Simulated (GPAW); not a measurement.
# Cu2O (Cuprite) (Pn-3m) in GPAW: a series of runs

Aim: see how the results for Cu2O (Cuprite) move with the level of theory and the settings. Levels: SCAN+D3(BJ), optB88-vdW, PBE+U. Tasks: equation of state, band structure.

All numbers are computed with GPAW 26.7.0; they aren't measurements. Logs are shortened: lines on timing, memory, paths and dates and some standing lists are left out, and cuts for length are marked. The log counts tension as positive stress, the text compression.

**The experiment to reproduce.**

“Importance of surface oxygen vacancies for ultrafast hot carrier relaxation and transport in Cu2O”, 2021, arxiv:2103.03167 quotes, for a bulk crystal of Cu2O: band gap 2.17 eV (direct).

The results are compared with them further down.

## (1) The structure

The structure is cubic, space group Pn-3m (No. 224). The conventional cell has a = 4.260 Å, b = 4.260 Å, c = 4.260 Å, α = 90.00°, β = 90.00°, γ = 90.00°. Cu (site symmetry -3m) is surrounded by 2 O at 1.84 Å. Around O (site symmetry -43m) lie 4 Cu at 1.84 Å.

## (2) Equation of state, SCAN+D3(BJ)

File run.py:

```python
from ase.calculators.mixing import SumCalculator
from ase.eos import EquationOfState
from ase.io import Trajectory, read
from ase.units import GPa
from dftd3.ase import DFTD3
from gpaw import GPAW, PW

atoms = read('POSCAR')

traj = Trajectory('eos.traj', 'w')
volumes, energies = [], []
for x in [0.94, 0.96, 0.98, 1.0, 1.02, 1.04, 1.06]:
    a = atoms.copy()
    a.set_cell(atoms.cell * x**(1 / 3), scale_atoms=True)
    calc = GPAW(mode=PW(800),
                xc='MGGA_X_SCAN+MGGA_C_SCAN',
                kpts={'size': (5, 5, 5), 'gamma': True},
                occupations={'name': 'fermi-dirac', 'width': 0.05},
                nbands=51,
                convergence={'density': 1e-05, 'energy': 1e-05},
                maxiter=150,
                txt=f'eos-{x:.2f}.txt')
    a.calc = SumCalculator([calc, DFTD3(method='scan', damping='d3bj')])
    energies.append(a.get_potential_energy())
    volumes.append(a.get_volume())
    p = -a.get_stress()[:3].mean() / GPa
    calc.write(f'eos-{x:.2f}.gpw')
    traj.write(a)
    print(f'{x:.2f} {volumes[-1]:10.4f} A^3 {energies[-1]:14.6f} eV {p:9.3f} GPa', flush=True)

v0, e0, B = EquationOfState(volumes, energies, eos='birchmurnaghan').fit()
print(f'V0 = {v0:.4f} A^3, E0 = {e0:.6f} eV, B0 = {B / GPa:.2f} GPa')
```

File POSCAR:

```
Cu2O
1.0
    4.2600000000      0.0000000000      0.0000000000
    0.0000000000      4.2600000000      0.0000000000
    0.0000000000      0.0000000000      4.2600000000
Cu O
4 2
Direct
    0.7500000000      0.2500000000      0.7500000000
    0.7500000000      0.7500000000      0.2500000000
    0.2500000000      0.7500000000      0.7500000000
    0.2500000000      0.2500000000      0.2500000000
    0.5000000000      0.5000000000      0.5000000000
    0.0000000000      0.0000000000      0.0000000000
```

Potentials or basis: GPAW PAW data sets (gpaw-data 1.2.1), pw.

Run with:

```bash
OMP_NUM_THREADS=1 python run.py
```

Standard output:

```text
__  _  _
 | _ |_)|_||  |
 |__||  | ||/\| - 26.7.0

Input parameters:
  mode=PW(ecut=800.0),
  convergence={'density': 1e-05, 'energy': 1e-05},
  kpts=MonkhorstPack(size=(5, 5, 5), gamma=True),
  maxiter=150,
  nbands=51,
  occupations=Occupations(name='fermi-dirac', width=0.05),
  xc=XC(name='MGGA_X_SCAN+MGGA_C_SCAN')

Diagonalizing LCAO Hamiltonian
Converting LCAO to pw mode
    .---------.
   /|         |
  / | Cu      |
 *  |         |
 |  |  O CuCu |
 |  .---------.
 | /Cu       /
 |/         /
 O---------*

Atoms  # Å, Bohr magnetons
|   | symbol |        x |        y |        z |    initial magnetic moments |
|---|--------|----------|----------|----------|-----------------------------|
| 0 |     Cu | 3.129778 | 1.043259 | 3.129778 | ( 0.0000,  0.0000,  0.0000) |
| 1 |     Cu | 3.129778 | 3.129778 | 1.043259 | ( 0.0000,  0.0000,  0.0000) |
| 2 |     Cu | 1.043259 | 3.129778 | 3.129778 | ( 0.0000,  0.0000,  0.0000) |
| 3 |     Cu | 1.043259 | 1.043259 | 1.043259 | ( 0.0000,  0.0000,  0.0000) |
| 4 |      O | 2.086518 | 2.086518 | 2.086518 | ( 0.0000,  0.0000,  0.0000) |
| 5 |      O | 0.000000 | 0.000000 | 0.000000 | ( 0.0000,  0.0000,  0.0000) |

Unit cell  # Å
| periodic |        x |        y |        z |  lengths |    angles |
|----------|----------|----------|----------|----------|-----------|
|      yes | 4.173037 | 0.000000 | 0.000000 | 4.173037 | 90.000000 |
|      yes | 0.000000 | 4.173037 | 0.000000 | 4.173037 | 90.000000 |
|      yes | 0.000000 | 0.000000 | 4.173037 | 4.173037 | 90.000000 |

Number of symmetries: 24
Symmetry operations  # r_c * U_cc + t_c -> r_c
|    | kind |            matrix            |
|----|------|------------------------------|
|  0 |  E   |  1, 0, 0,  0, 1, 0,  0, 0, 1 |
|  1 |  σ   |  1, 0, 0,  0, 0, 1,  0, 1, 0 |
|  2 |  σ   |  1, 0, 0,  0, 0,-1,  0,-1, 0 |
|  3 |  C2  |  1, 0, 0,  0,-1, 0,  0, 0,-1 |
|  4 |  σ   |  0, 1, 0,  1, 0, 0,  0, 0, 1 |
|  5 |  C3  |  0, 1, 0,  0, 0, 1,  1, 0, 0 |
|  6 |  C3  |  0, 1, 0,  0, 0,-1, -1, 0, 0 |
|  7 |  S4  |  0, 1, 0, -1, 0, 0,  0, 0,-1 |
|  8 |  C3  |  0, 0, 1,  1, 0, 0,  0, 1, 0 |
|  9 |  σ   |  0, 0, 1,  0, 1, 0,  1, 0, 0 |
| 10 |  S4  |  0, 0, 1,  0,-1, 0, -1, 0, 0 |
| 11 |  C3  |  0, 0, 1, -1, 0, 0,  0,-1, 0 |
| 12 |  C3  |  0, 0,-1,  1, 0, 0,  0,-1, 0 |
| 13 |  σ   |  0, 0,-1,  0, 1, 0, -1, 0, 0 |
| 14 |  S4  |  0, 0,-1,  0,-1, 0,  1, 0, 0 |
| 15 |  C3  |  0, 0,-1, -1, 0, 0,  0, 1, 0 |
| 16 |  S4  |  0,-1, 0,  1, 0, 0,  0, 0,-1 |
| 17 |  C3  |  0,-1, 0,  0, 0, 1, -1, 0, 0 |
| 18 |  C3  |  0,-1, 0,  0, 0,-1,  1, 0, 0 |
| 19 |  σ   |  0,-1, 0, -1, 0, 0,  0, 0, 1 |
| 20 |  C2  | -1, 0, 0,  0, 1, 0,  0, 0,-1 |
| 21 |  S4  | -1, 0, 0,  0, 0, 1,  0,-1, 0 |
| 22 |  S4  | -1, 0, 0,  0, 0,-1,  0, 1, 0 |
| 23 |  C2  | -1, 0, 0,  0,-1, 0,  0, 0, 1 |

BZ-sampling:
  Number of BZ points: 125
  Number of IBZ points: 10

  Monkhorst-Pack size: [5, 5, 5]
  Monkhorst-Pack shift: [0, 0, 0]

K-points  # in reciprocal-cell coordinates
|   |                                coordinates |     weight |
|---|--------------------------------------------|------------|
| 0 | (  0.00000000,   0.00000000,   0.00000000) | 0.00800000 |
| 1 | (  0.20000000,   0.00000000,   0.00000000) | 0.04800000 |
| 2 | (  0.20000000,   0.20000000,   0.00000000) | 0.09600000 |
| 3 | (  0.20000000,   0.20000000,   0.20000000) | 0.06400000 |
| 4 | (  0.40000000,   0.00000000,   0.00000000) | 0.04800000 |
| 5 | (  0.40000000,   0.20000000,   0.00000000) | 0.19200000 |
| 6 | (  0.40000000,   0.20000000,   0.20000000) | 0.19200000 |
| 7 | (  0.40000000,   0.40000000,   0.00000000) | 0.09600000 |
| 8 | (  0.40000000,   0.40000000,   0.20000000) | 0.19200000 |
| 9 | (  0.40000000,   0.40000000,   0.40000000) | 0.06400000 |

Plane wave coefficients: 3759
Cutoff: 800.0 eV

Spin-components: 1 (collinear spins)
Bands:           51
Projectors:      34
Spin-degeneracy: 2
Datatype:        complex128

Parallelization:
  kpt:    1
  domain: 1
  band:   1

Density:
  Valence electrons: 56.0
  Components: 1
  Grid points: [28 28 28]
  Charge: 0.0  # |e|

Potential:
  Grid points: [28 28 28]

species:
  Cu:
    name:    Copper
    Z:       29.0
    valence: 11
    core:    18
    charge:  0.0  # [|e|]
    compensation charges:
      type: gauss
      rc: 0.33  # [Å]
      lmax: 2
    cutoffs:
      filter: 2.06  # [Å]
      core: 2.43  # [Å]
    projectors
    | kind |    occ | energy [eV] | rcut [Å] |
    |------|--------|-------------|----------|
    |   4s |  1.000 |      -4.609 |    1.164 |
    |   4p |  0.000 |      -0.698 |    1.164 |
    |   3d | 10.000 |      -5.039 |    1.058 |
    |    s |        |      22.603 |    1.164 |
    |    p |        |      26.513 |    1.164 |
    |    d |        |      22.172 |    1.058 |

    Using partial waves for Cu as LCAO basis

  O:
    name:    Oxygen
    Z:       8.0
    valence: 6
    core:    2
    charge:  0.0  # [|e|]
    compensation charges:
      type: gauss
      rc: 0.21  # [Å]
      lmax: 2
    cutoffs:
      filter: 1.17  # [Å]
      core: 0.83  # [Å]
    projectors
    | kind |    occ | energy [eV] | rcut [Å] |
    |------|--------|-------------|----------|
    |   2s |  2.000 |     -23.961 |    0.688 |
    |   2p |  4.000 |      -9.029 |    0.598 |
    |    s |        |       3.251 |    0.688 |
    |    p |        |      18.182 |    0.598 |
    |    d |        |       0.000 |    0.619 |

    Using partial waves for O as LCAO basis

Reference energy: -184167.511967  # eV

eigensolver:
  PPCG
  Converge bands: occupied
  niter=2

density mixing:
  MSR1-Mixer
  Pratt-step length: 0.05
  Maximum mixing coefficient: 0.75
  Old densities: 10
  SVD Regularization: 0.005
  Good broyden scale: 1.0
  Trust region scale: 1.0
  Backstep threshold: 4.0
  History deletion threshold: 6.0
  Fourier metric: weight=20.0, sigma=0.015

occupation numbers:
  Fermi-Dirac:
    width: 0.0500  # eV

poisson solver:
  ecut: 6400.0  # eV

xc functional:
  name: MGGA_X_SCAN+MGGA_C_SCAN with 2 nearest neighbor stencil

convergence criteria:
- Maximum integral of absolute [dens]ity change: 1e-05 electrons / valence electron
- Maximum [total energy] change in last 3 cyles: 1e-05 eV / valence electron
- Maximum integral of absolute [eigenst]ate change: 4e-08 eV^2 / valence electron
maximum number of iterations: 150

SCF iterations
|iter     | |      energy | eigst |  dens |
|---------|-|-------------|-------|-------|
|iter:   1| |  -85.225176 | +0.49 |       |
|iter:   2| |  -74.438091 | -0.83 | -0.97 |
|iter:   3| |  -72.347748 | -1.54 | -1.16 |
|iter:   4| |  -72.105340 | -1.84 | -1.43 |
|iter:   5| |  -72.151316 | -2.98 | -1.69 |
|iter:   6| |  -72.147040 | -2.78 | -1.77 |
|iter:   7| |  -72.152103 | -3.36 | -2.24 |
|iter:   8| |  -72.152471 | -4.73 | -3.03 |
|iter:   9| |  -72.152551c| -5.46 | -3.37 |
|iter:  10| |  -72.152550c| -6.96 | -4.02 |
|iter:  11| |  -72.152550c| -7.73c| -4.52 |
|iter:  12| |  -72.152550c| -7.70c| -5.01c|

Converged in 12 steps
Energy contributions relative to reference atoms: (reference = -184167.511967)

Energy contributions:
  Kinetic:          34.180101
  Coulomb:         -37.506501
  Zero:              0.620955
  External:          0.000000
  Xc:              -69.447103
  Entropy:          -0.000003
  Spinorbit:         0.000000
  ----------------------------
  Free energy:     -72.152551
  Extrapolated:    -72.152550

dipole moment: (-11.698593, -11.698593, -11.698593)  # |e|*Ang

Fermi level: 6.383
Eigenvalues  # (at kpt = [0.000, 0.000, 0.000])
| band index |      eig [eV] | occ [0-2] |
|------------|---------------|-----------|
|          0 |       -16.023 |     2.000 |
|        ... |               |           |
|         20 |         3.764 |     2.000 |
|         21 |         3.764 |     2.000 |
|         22 |         4.060 |     2.000 |
|         23 |         4.060 |     2.000 |
|         24 |         4.060 |     2.000 |
|         25 |         5.874 |     2.000 |
[... 8 lines left out ...]
|         34 |        15.773 |     0.000 |
|         35 |        15.773 |     0.000 |
|        ... |               |           |
|         50 |        30.891 |     0.000 |

Gap: 0.939 eV
Transition (v -> c):
  (s=0, k=0, n=27, [0.00, 0.00, 0.00]) -> (s=0, k=0, n=28, [0.00, 0.00, 0.00])
No difference between direct/indirect transitions

Stress tensor  # eV/Ang^3
|         x |         y |         z |
|-----------|-----------|-----------|
| -0.053873 |  0.000000 | -0.000000 |
|  0.000000 | -0.053873 | -0.000000 |
| -0.000000 | -0.000000 | -0.053873 |

# Writing to eos-0.94.gpw (mode='')
```

Run time: 13 min. Hardware: 1 thread of Arm Neoverse V2, shared host; peak memory 0.97 GiB.

What came out:

| Property | Result |
| --- | --- |
| Equilibrium volume | 12.77 Å³/atom (rough: see the caveat) |
| Bulk modulus | 133 GPa (rough) |

Energy against volume, from the lowest point:
| volume (Å³/atom) | energy (meV/atom) |
| --- | --- |
| 12.112 | 15.34 |
| 12.369 | 5.19 |
| 12.627 | 0.30 |
| 12.885 | 0.00 |
| 13.142 | 3.88 |
| 13.400 | 11.35 |
| 13.658 | 21.78 |

Caveat: with these Cu and Au data sets, volumes or pressures lay over 1.5 % or 2 GPa off other programs in two to four cells of ten; the PAW data sets were made with another functional, which shifts forces and pressure a little; the run has no spin polarisation.

(Part 1 of 2 ends here.)
